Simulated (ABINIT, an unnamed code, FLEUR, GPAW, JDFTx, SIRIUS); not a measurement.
## TaCuN2: band gap by level of theory

The structure is trigonal, space group R-3m (No. 166). Conventional cell: a = 3.136 Å, b = 3.136 Å, c = 17.438 Å, α = 90.00°, β = 90.00°, γ = 120.00°. Ta (site symmetry -3m) has 6 N at 1.99 Å as nearest neighbours. Around Cu (site symmetry -3m) lie 2 N at 2.08 Å. N (site symmetry 3m) has 3 Ta at 1.99 Å and 1 Cu at 2.08 Å as nearest neighbours.

| rung | level | program and potentials | cutoff (eV) | k mesh | task | spin | core time | chip | band gap (eV) | notes |
| --- | --- | --- | --- | --- | --- | --- | --- | --- | --- | --- |
| GGA | PBEsol | unnamed code, all-electron LAPW, scalar-relativistic | - | 8 × 8 × 8 | band structure | off | 90 s | Arm Neoverse V2 | 0.89 | - |
| GGA | PBEsol | unnamed code, PAW datasets made for the crystal | 520 | 10 × 10 × 10 | band structure | off | 3.9 min | Intel Xeon Skylake/Cascade Lake | 0.94 | 14 valence electrons an atom on average |
| GGA | PBEsol | unnamed code, all-electron LAPW, inner shells corrected to Dirac's equation | - | 10 × 10 × 10 | band structure | off | 4.2 min | Intel Xeon Skylake/Cascade Lake | 0.93 | - |
| GGA | PBEsol | GPAW, PAW data sets generated for this functional | 800 | 7 × 7 × 7 | band structure | off | - | Intel Xeon Platinum 8375C Ice Lake | 0.86 | 8.5 valence electrons an atom on average; this data set often lies off other programs; from the band path |
| LDA | LDA | JDFTx, PseudoDojo-SR-LDA-0.4.1-standard with smoothed tails | 1143 | 6 × 6 × 6 | single point | off | - | Intel Xeon 6975P-C Granite Rapids | 0.90 | coarse mesh; 10.5 valence electrons an atom on average; mesh may miss the edge |
| LDA | LDA | GPAW, the program's PAW data sets (release 1.2.1) made for this functional | 800 | 7 × 7 × 7 | band structure | off | - | Intel Xeon Skylake/Cascade Lake | 0.86 | 8.5 valence electrons an atom on average; this data set often lies off other programs; from the band path |
| GGA | PBEsol | JDFTx, PseudoDojo-SR-PBEsol-0.4.1-standard with smoothed tails | 1252 | 6 × 6 × 6 | single point | off | - | Arm Neoverse V2 | 0.91 | coarse mesh; 10.5 valence electrons an atom on average; mesh may miss the edge |
| LDA | LDA | FLEUR, all-electron, FLAPW | - | 10 × 10 × 10 | band structure | off | - | AMD EPYC 9R45 Zen 5 | 0.83 | from the band path |
| LDA | LDA | SIRIUS, all-electron FP-LAPW, apw+lo standard | - | 10 × 10 × 10 | band structure | off | - | AMD EPYC 9R45 Zen 5 | 0.92 | - |
| GGA | PBEsol | SIRIUS, all-electron FP-LAPW, apw+lo standard | - | 10 × 10 × 10 | band structure | off | - | AMD EPYC 9R45 Zen 5 | 0.94 | - |
| meta-GGA | r2SCAN | GPAW, GPAW PAW data sets (gpaw-data 1.2.1) | 800 | 7 × 7 × 7 | band structure | off | - | Arm Neoverse V2 | 1.28 | potentials made for PBE; 8.5 valence electrons an atom on average; this data set often lies off other programs; from the band path |
| GGA | PBEsol | unnamed code, all-electron LAPW, relativistic spinors | - | 8 × 8 × 8 | band structure | SOC, no magnetisation | 18 min | Arm Neoverse V2 | 0.80 | - |
| LDA | LDA | ABINIT, JTH PAW LDA v2.0 | 707 | 10 × 10 × 10 | band structure | off | - | Arm Neoverse V1 | 0.91 | 10.5 valence electrons an atom on average |
| GGA | PBEsol | FLEUR, all-electron, FLAPW | - | 10 × 10 × 10 | band structure | off | - | Arm Neoverse V1 | 0.84 | from the band path |
| GGA | PBEsol | ABINIT, PseudoDojo NC SR PBEsol v0.4.1 standard | 1252 | 10 × 10 × 10 | band structure | off | - | Arm Neoverse V1 | 0.95 | 10.5 valence electrons an atom on average |

Times are single runs on shared hosts and different chips, so they are rough; meshes, cutoffs and the tasks' sizes weigh on the time. Gaps are the least found on the k mesh or the band path, and a mesh can miss the band edges. The cell comes from a database and isn't always the measured one. Meshes differ between rows, which moves values too. All levels ran on this one cell, unrelaxed unless noted. Meshes are those of the run's cell of 4 atoms unless a note names another. Runs on faulty files, with rough fits or with known faults for this quantity aren't shown. PBE isn't shown for this crystal.

By rung: LDA 0.83 to 0.92; GGA 0.84 to 0.95; GGA with SOC 0.80; meta-GGA 1.28; LDA on coarse meshes 0.90; GGA on coarse meshes 0.91 (eV).
